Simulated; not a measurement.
Ga2CoS4:

```xyz
7
Lattice="-2.6460 2.6460 5.2569 2.6460 -2.6460 5.2569 2.6460 2.6460 -5.2569" Properties=species:S:1:pos:R:3 pbc="T T T"
Ga    2.6460    0.0000    2.6284
Ga    0.0000    0.0000    5.2569
Co    0.0000    0.0000    0.0000
S    -1.3130    1.3737    3.9241
S     1.2723    1.3330    1.3328
S     1.3737    1.3130    6.5896
S     3.9590    1.2723   -1.3328
```

The cell comes from a database or a generator and needn't be the stable form of this composition.

Base run:

| Property | Result |
| --- | --- |
| Program | unnamed code |
| Functional | PBEsol |
| Potentials or basis | built-in PAW |
| Cutoff | 420 eV (not typed: the program's choice for these potentials) |
| k mesh | 7 × 7 × 7 |
| Occupations | gaussian, width 0.02 eV |
| Spin | collinear spin, ferromagnetic start |
| Starting moments | [0.0, 0.0, 2.0, 0.0, 0.0, 0.0, 0.0] μB |

Its results: band gap on the k mesh 0.42 eV, indirect (least direct gap 0.51 eV); pressure -3.2 GPa; net moment 3.00 μB per cell; site moments Ga +0.01; Co +2.13; S +0.09 μB; largest force 0.175 eV/Å.

Question: The run is repeated on the same cell with these changes: functional from PBEsol to PBE; occupations from gaussian, width 0.02 eV to gaussian, width 0.1 eV. What comes out?

Answer: Band gap on the k mesh 0.60 eV, indirect (least direct gap 0.70 eV); pressure 0.2 GPa; net moment 3.00 μB per cell; site moments Ga +0.01; Co +2.15; S +0.09 μB; largest force 0.006 eV/Å.

Caveats: odd divisions of the mesh miss points on the zone boundary, where band edges often lie, so the gap on the mesh can be too wide; a cell with one magnetic atom can't hold antiferromagnetic order, which such compounds often take; the PAW data sets come from PBE, with cores solved anew for the run's functional, which leaves a small shift of forces and pressure (some runs).

A k mesh can miss the band edges.

Wall times with 7 atoms in the input: PBE single point, 29 s; PBEsol single point, 34 s. They ran on 4 threads of Arm Neoverse V1. Launch command: `dft run input.yaml --threads 4 --pin off --max-ram 11264MiB --backend cpu --events-out ev --progress --plain --runs-dir out`. Each time covers all that its run computed. The hosts were shared with other jobs. The program was a development build.
